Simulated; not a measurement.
# IrPt (R-3m): a series of runs

Runs on IrPt. Level: PBEsol. Tasks: single point, equation of state.

All numbers are computed with an electronic-structure code; they aren't measurements. Logs are shortened: lines on timing, memory, paths and dates and some standing lists are left out, and cuts for length are marked.

### 1 Starting point

The structure is trigonal, space group R-3m (No. 166). The conventional cell has a = 2.785 Å, b = 2.785 Å, c = 13.499 Å, α = 90.00°, β = 90.00°, γ = 120.00°. Pt (site symmetry -3m) is surrounded by 6 Ir at 2.77 Å and 6 Pt at 2.78 Å. Ir (site symmetry -3m) is surrounded by 6 Pt at 2.77 Å and 6 Ir at 2.78 Å.

The cell comes from a database or a generator and needn't be the stable form of this composition.

### 2 Single point, PBEsol, 14.20 Å³/atom (volume scaled by 0.94)

The input, input.yaml:

```yaml
crystal:
  lattice:
    - [1.3640000911, 0.7875058198, 4.4078405989]
    - [-1.3640000911, 0.7875058198, 4.4078405989]
    - [0.0, -1.5750116396, 4.4078405989]
  atoms:
    - { symbol: Pt, position: [0.5, 0.5, 0.5] }
    - { symbol: Ir, position: [0.0, 0.0, 0.0] }
hamiltonian:
  xc: pbesol
  pseudopotentials: { kind: paw }
kpoints:
  mp_grid: { grid: [11, 11, 11] }
scf:
  occupations: { method: fermi_dirac, width: 0.05 }
output:
  forces: true
  stress: true
  eigenvalues: true
```

Potentials or basis: built-in PAW.

Command:

```
$ dft run input.yaml --threads 2 --pin off --max-ram 5632MiB --backend cpu --events-out ev --progress --plain --runs-dir out
```

Output:

```text
Warning: RAYON_NUM_THREADS=2 ignored (pool sized by the plan → 2); use --threads N
basis.fft_grid_basis auto: the FFT boxes are laid along the combinations [[1, 0, -1], [0, 1, -1], [0, 0, 1]] of the cell's own vectors, 2.728, 2.728 and 4.681 Å long. The dense box has 20×20×32 points. Along the cell's own vectors, as sized, it would have 32×32×32, 2.56 times as many. Of the 12 symmetry operations that the crystal satisfies within crystal.symmetry.tolerance (time reversal apart; of a slab, those that keep its plane) the dense box along the cell's own vectors carries 12, and the one as laid loses 8 of those. basis.fft_grid_basis: typed keeps the cell's own vectors: state it where this run's energies or levels are differenced outside the engine with another run's, or held beside a run that keeps those vectors.
Engine: dft, x86_64-unknown-linux-gnu
Pseudopotentials: kind: paw
Pseudopotential: Pt, paw, valence charge 18, recommended cutoff 420 eV (normal), Pt.paw
Pseudopotential: Ir, paw, valence charge 17, recommended cutoff 420 eV (normal), Ir.paw
Functional definition: PBEsol
  exchange = pbesol_x
  correlation = pbesol_c
Crystal: 2 atoms, lattice volume = 28.408 Å³
Basis set: ecut = 420 eV, 555 PW (Γ), FFT grids on a1−a3, a2−a3, a3, exchange–correlation on 40×40×64 points (8 copies of the dense FFT grid, shifted against one another)
Bands: 22, of which v1, the nominal top of the filled ones, is band 18 counted from 1 (17 counted from 0)
Symmetry: 12 space group operations
Space group: R-3m (ITA 166), of the structure as read, at distance tolerance 3.1e-5 Å
k-points: 146 of 1331
Non-local potential: Pt, projectors of the file, l = 0: 3, l = 1: 2, l = 2: 2, l = 3: 1
Non-local potential: Ir, projectors of the file, l = 0: 3, l = 1: 2, l = 2: 2, l = 3: 1
PAW form: soft (Blöchl's): semilocal exchange-correlation on the pseudo side does not see the compensation charge
PAW frozen core: Pt, regenerated for the run's functional, and the local potential with it (the file was generated under x = pbe(κ = 0.804, μ = 0.2195149727645171), c = pbe(β = 0.06672455060314922))
PAW frozen core: Ir, regenerated for the run's functional, and the local potential with it (the file was generated under x = pbe(κ = 0.804, μ = 0.2195149727645171), c = pbe(β = 0.06672455060314922))
PAW one-centre angular grid: Pt, 590 points (default); XC on 64 Gauss nodes
PAW one-centre angular grid: Ir, 590 points (default); XC on 64 Gauss nodes
Initial density: superposition of atomic densities (neutral atoms: chi_scale 0, normalization atom), corrected by the library's trained network
Initial wavefunctions: pseudopotential atomic-orbital guess
Functional: x = pbesol(κ = 0.804, μ = 0.12345679012345678), c = pbesol(β = 0.046)
SCF iter   1: F=—  HF=-24182.671614 eV  |F-HF|=—  |Δ(HF+E_count)|=         —  Δρ=7.25e-3  dr2=1.13e-2  ethr=1.77e-3  ⟨swp⟩=5.4  Hψ=12807  notcnv=0
preconditioner: auto → Kerker (q_TF=auto, 2.825 Å⁻¹)  [metal: Δε(μ)=0.008 eV  Ē_g=9.803 eV  σ=0.050 eV  W_gap=0.04  n_scr=14 (ndim 8)  ℏωp=30.4 eV  f_vac=0.000  D(μ)=3.25/eV (n_scr^D=36)]
SCF iter   2: F=—  HF=-24182.671129 eV  |F-HF|=—  |Δ(HF+E_count)|=   4.85e-4  Δρ=3.84e-3  dr2=3.84e-3  ethr=3.22e-5  ⟨swp⟩=2.0  Hψ=5267  notcnv=0
SCF iter   3: F=—  HF=-24182.670405 eV  |F-HF|=—  |Δ(HF+E_count)|=   7.24e-4  Δρ=5.28e-4  dr2=1.72e-4  ethr=1.10e-5  ⟨swp⟩=2.1  Hψ=4438  notcnv=0
SCF iter   4: F=—  HF=-24182.670376 eV  |F-HF|=—  |Δ(HF+E_count)|=   2.93e-5  Δρ=1.16e-4  dr2=1.23e-5  ethr=4.91e-7  ⟨swp⟩=1.2  Hψ=3373  notcnv=0
SCF iter   5: F=—  HF=-24182.670374 eV  |F-HF|=—  |Δ(HF+E_count)|=   1.25e-6  Δρ=3.03e-5  dr2=1.48e-7  ethr=3.51e-8  ⟨swp⟩=1.1  Hψ=3231  notcnv=0
SCF iter   6: F=-24182.670374 eV  HF=-24182.670374 eV  |F-HF|=1.05e-9  |Δ(HF+E_count)|=   5.37e-9  Δρ=5.86e-6  dr2=5.31e-9  ethr=2.86e-10  ⟨swp⟩=4.6  Hψ=11646  notcnv=0
SCF 1 converged in 6 iterations: F = -24182.670374 eV  dr2 = 5.31e-9
SCF converged after 6 iterations
Free energy (F): -24182.670374 eV
Harris-Foulkes:  -24182.670374 eV  (|F-HF|=1.05e-9)
Internal energy: -24182.644810 eV  (E = F + TS)
E sigma→0 (E₀):  -24182.657592 eV
Entropy (-TS):   -0.025564 eV (-12.782 meV/atom)
Fermi energy:    25.399998 eV
--- Per-component energies (eV) ---
  E_band       = -190.250855
  E_kinetic    = 1263.747388
  E_local      = -2459.621914  (includes V_loc(G=0)·N_el)
  E_nonlocal   = 278.518457
  E_hartree    = 928.245767
  E_xc         = -528.015016
  E_vxc        = -603.663193  (∫ρ·V_xc dr)
  E_paw        = -18405.168146  (= ΣΔE_a)
  E_vpaw       = -525.721458  (= ΣTr[D̂ρ^β])
  E_aug_tail   = 0.000236  (compensation charges beyond the density's cutoff)
  E_ewald      = -5260.903848
  E_core_change = 0.552266  (= ΣΔE_core)
  E_smearing   = -0.025564  (= −TS)
  E_closure    = 0.000000  (closes the sum)
  Σ components = -24182.670374   (vs F -24182.670374, Δ=0.00e0)
--- Forces (eV/Å), atoms counted from 1 ---
  atom   1  Pt     0.00000000     0.00000000     0.00000000
  atom   2  Ir    -0.00000000    -0.00000000     0.00000000
  max |Σ_I F_I| component: 3.37e-29 eV/Å
--- Stress (GPa, compression-positive) ---
        7.594816       0.000000       0.000000
        0.000000       7.594816      -0.000000
        0.000000      -0.000000       9.464584
  P = ⅓ Tr σ = 8.2181 GPa (82.181 kbar)
--- Band table (eV; the first three rows and the last of 146) ---
  k-point 0: bands = ["-73.7027", "-67.2611", "-28.0380", "-27.6337", "-27.6337", "-24.0827", "-23.8354", "-23.8354", "14.2658", "17.2837", "20.9746", "20.9746", "21.3708", "21.3708", "21.3817", "23.8133", "23.8133", "24.6242", "25.9429", "25.9429", "32.2526", "38.8308"]
  k-point 1: bands = ["-73.7005", "-67.2578", "-28.0314", "-27.6688", "-27.6422", "-24.0795", "-23.8825", "-23.8467", "14.5925", "17.5705", "20.7750", "21.1278", "21.1826", "21.5248", "21.5430", "23.3436", "23.7280", "23.8849", "25.8049", "27.3549", "32.1807", "39.4141"]
  k-point 2: bands = ["-73.6945", "-67.2491", "-28.0137", "-27.7624", "-27.6651", "-24.0707", "-24.0076", "-23.8771", "15.5071", "18.3135", "20.3127", "20.5721", "21.6817", "21.8013", "22.0499", "22.2034", "23.2260", "24.1735", "25.4487", "29.0876", "32.3798", "40.0965"]
  k-point 145: bands = ["-73.7004", "-67.2580", "-28.0083", "-27.6692", "-27.6418", "-24.1139", "-23.8823", "-23.8476", "16.6513", "16.9245", "20.2997", "20.6283", "21.4608", "21.5919", "22.0218", "22.3582", "23.1340", "23.4407", "24.7047", "25.0141", "38.9325", "39.5421"]
```

Wall time 4.3 s (2 threads of Intel Xeon at 2.50GHz (Skylake/Cascade Lake), shared host); peak memory 0.4 GiB.

What came out:

| Property | Result |
| --- | --- |
| Free energy | -24182.6704 eV |
| Pressure | 8.2 GPa |
| Band gap on the k mesh | none (metal or under the smearing width) |

Caveat: the PAW data sets come from PBE, with cores solved anew for the run's functional, which leaves a small shift of forces and pressure.

### 3 Single point, PBEsol, 14.51 Å³/atom (volume scaled by 0.96)

input.yaml, as its differences from that of step 2:

```diff
@@ -2,5 +2,5 @@
   lattice:
-    - [1.3640000911, 0.7875058198, 4.4078405989]
-    - [-1.3640000911, 0.7875058198, 4.4078405989]
-    - [0.0, -1.5750116396, 4.4078405989]
+    - [1.3736060421, 0.7930518181, 4.4388827526]
+    - [-1.3736060421, 0.7930518181, 4.4388827526]
+    - [0.0, -1.5861036364, 4.4388827526]
   atoms:
@@ -19 +19,5 @@
   eigenvalues: true
+  write_density: true
+  write_potential: true
+  elf: true
+  volumetric_format: npy
```

Potentials or basis: built-in PAW.

Command:

```
$ dft run input.yaml --threads 2 --pin off --max-ram 5632MiB --backend cpu --events-out ev --progress --plain --runs-dir out
```

Wall time 6 s (2 threads of Intel Xeon at 2.50GHz (Skylake/Cascade Lake), shared host); peak memory 0.41 GiB.

Results (log left out):

| Property | Result |
| --- | --- |
| Free energy | -24182.6869 eV |
| Pressure | 0.7 GPa |
| Band gap on the k mesh | none (metal or under the smearing width) |

Caveat: the PAW data sets come from PBE, with cores solved anew for the run's functional, which leaves a small shift of forces and pressure.

### 4 Single point, PBEsol, 14.81 Å³/atom (volume scaled by 0.98)

input.yaml, as its differences from that of step 3:

```diff
@@ -2,5 +2,5 @@
   lattice:
-    - [1.3736060421, 0.7930518181, 4.4388827526]
-    - [-1.3736060421, 0.7930518181, 4.4388827526]
-    - [0.0, -1.5861036364, 4.4388827526]
+    - [1.3830794865, 0.7985213138, 4.4694967045]
+    - [-1.3830794865, 0.7985213138, 4.4694967045]
+    - [0.0, -1.5970426278, 4.4694967045]
   atoms:
```

Command:

```
$ dft run input.yaml --threads 2 --pin off --max-ram 5632MiB --backend cpu --events-out ev --progress --plain --runs-dir out
```

Run time: 6.3 s. Hardware: 2 threads of Intel Xeon at 2.50GHz (Skylake/Cascade Lake), shared host; peak memory 0.41 GiB.

The run converged. Its results:

| Quantity | Value |
| --- | --- |
| Free energy | -24182.6767 eV |
| Pressure | -5.9 GPa |
| Band gap on the k mesh | none (metal or under the smearing width) |

Caveat: the PAW data sets come from PBE, with cores solved anew for the run's functional, which leaves a small shift of forces and pressure.

### 5 Single point, PBEsol, 15.11 Å³/atom

The input, input.yaml:

```yaml
crystal:
  lattice:
    - [1.3924249017, 0.8039168918, 4.4996969227]
    - [-1.3924249017, 0.8039168918, 4.4996969227]
    - [0.0, -1.6078337837, 4.4996969227]
  atoms:
    - { symbol: Pt, position: [0.5, 0.5, 0.5] }
    - { symbol: Ir, position: [0.0, 0.0, 0.0] }
hamiltonian:
  xc: pbesol
  pseudopotentials: { kind: paw }
kpoints:
  mp_grid: { grid: [11, 11, 11] }
scf:
  occupations: { method: fermi_dirac, width: 0.05 }
output:
  forces: true
  stress: true
  eigenvalues: true
```

Command:

```
$ dft run input.yaml --threads 2 --pin off --max-ram 5632MiB --backend cpu --events-out ev --progress --plain --runs-dir out
```

Run time: 4.7 s. Hardware: 2 threads of Intel Xeon at 2.50GHz (Skylake/Cascade Lake), shared host; peak memory 0.4 GiB.

The run converged. Its results:

```yaml
Free_energy: -24182.6432 eV
Pressure: -11.7 GPa
Band_gap_on_the_k_mesh: none (metal or under the smearing width)
```

Caveat: the PAW data sets come from PBE, with cores solved anew for the run's functional, which leaves a small shift of forces and pressure.

### 6 Single point, PBEsol, 15.41 Å³/atom (volume scaled by 1.02)

input.yaml, as its differences from that of step 5:

```diff
@@ -2,5 +2,5 @@
   lattice:
-    - [1.3924249017, 0.8039168918, 4.4996969227]
-    - [-1.3924249017, 0.8039168918, 4.4996969227]
-    - [0.0, -1.6078337837, 4.4996969227]
+    - [1.4016465274, 0.8092409999, 4.5294971085]
+    - [-1.4016465274, 0.8092409999, 4.5294971085]
+    - [0.0, -1.6184819999, 4.5294971085]
   atoms:
```

Potentials or basis: built-in PAW.

Command:

```
$ dft run input.yaml --threads 2 --pin off --max-ram 5632MiB --backend cpu --events-out ev --progress --plain --runs-dir out
```

Run time: 4.6 s. Hardware: 2 threads of Intel Xeon at 2.50GHz (Skylake/Cascade Lake), shared host; peak memory 0.4 GiB.

The run converged. Its results:

```
Free energy            : -24182.5890 eV
Pressure               : -16.8 GPa
Band gap on the k mesh : none (metal or under the smearing width)
```

Caveat: the PAW data sets come from PBE, with cores solved anew for the run's functional, which leaves a small shift of forces and pressure.

### 7 Single point, PBEsol, 15.72 Å³/atom (volume scaled by 1.04)

input.yaml, as its differences from that of step 6:

```diff
@@ -2,5 +2,5 @@
   lattice:
-    - [1.4016465274, 0.8092409999, 4.5294971085]
-    - [-1.4016465274, 0.8092409999, 4.5294971085]
-    - [0.0, -1.6184819999, 4.5294971085]
+    - [1.4107483833, 0.8144959588, 4.5589102516]
+    - [-1.4107483833, 0.8144959588, 4.5589102516]
+    - [0.0, -1.6289919177, 4.5589102516]
   atoms:
```

Command:

```
$ dft run input.yaml --threads 2 --pin off --max-ram 5632MiB --backend cpu --events-out ev --progress --plain --runs-dir out
```

It took 4.6 s on 2 threads of Intel Xeon at 2.50GHz (Skylake/Cascade Lake), shared host; peak memory 0.4 GiB.

It converged, with:

| Item | Value |
| --- | --- |
| Free energy | -24182.5169 eV |
| Pressure | -21.3 GPa |
| Band gap on the k mesh | none (metal or under the smearing width) |

Caveat: the PAW data sets come from PBE, with cores solved anew for the run's functional, which leaves a small shift of forces and pressure.

### 8 Single point, PBEsol, 16.02 Å³/atom (volume scaled by 1.06)

input.yaml, as its differences from that of step 7:

```diff
@@ -2,5 +2,5 @@
   lattice:
-    - [1.4107483833, 0.8144959588, 4.5589102516]
-    - [-1.4107483833, 0.8144959588, 4.5589102516]
-    - [0.0, -1.6289919177, 4.5589102516]
+    - [1.419734284, 0.819683971, 4.5879486794]
+    - [-1.419734284, 0.819683971, 4.5879486794]
+    - [0.0, -1.6393679422, 4.5879486794]
   atoms:
```

Command:

```
$ dft run input.yaml --threads 2 --pin off --max-ram 5632MiB --backend cpu --events-out ev --progress --plain --runs-dir out
```

Wall time 4.8 s (2 threads of Intel Xeon at 2.50GHz (Skylake/Cascade Lake), shared host); peak memory 0.4 GiB.

The run converged. Its results:

* Free energy: -24182.4290 eV
* Pressure: -25.2 GPa
* Band gap on the k mesh: none (metal or under the smearing width)

Caveat: the PAW data sets come from PBE, with cores solved anew for the run's functional, which leaves a small shift of forces and pressure.

### 9 Equation of state, PBEsol

Potentials or basis: built-in PAW.

This step only gathers the single runs of the series.

Results:

- Equilibrium volume: 14.54 Å³/atom
- Bulk modulus at fixed shape and positions: 335 GPa
- Pressure derivative of the bulk modulus: 5.3

Energy against volume, from the lowest point:
| volume (Å³/atom) | energy (meV/atom) |
| --- | --- |
| 14.204 | 8.25 |
| 14.506 | 0.00 |
| 14.809 | 5.08 |
| 15.111 | 21.86 |
| 15.413 | 48.92 |
| 15.715 | 84.99 |
| 16.017 | 128.94 |

Caveat: the cell was scaled at fixed shape and fractional positions, which overstates the stiffness of a crystal with free parameters, most of all of layers and chains. The run has no spin-orbit coupling, so splittings on Ir, Pt are missing.
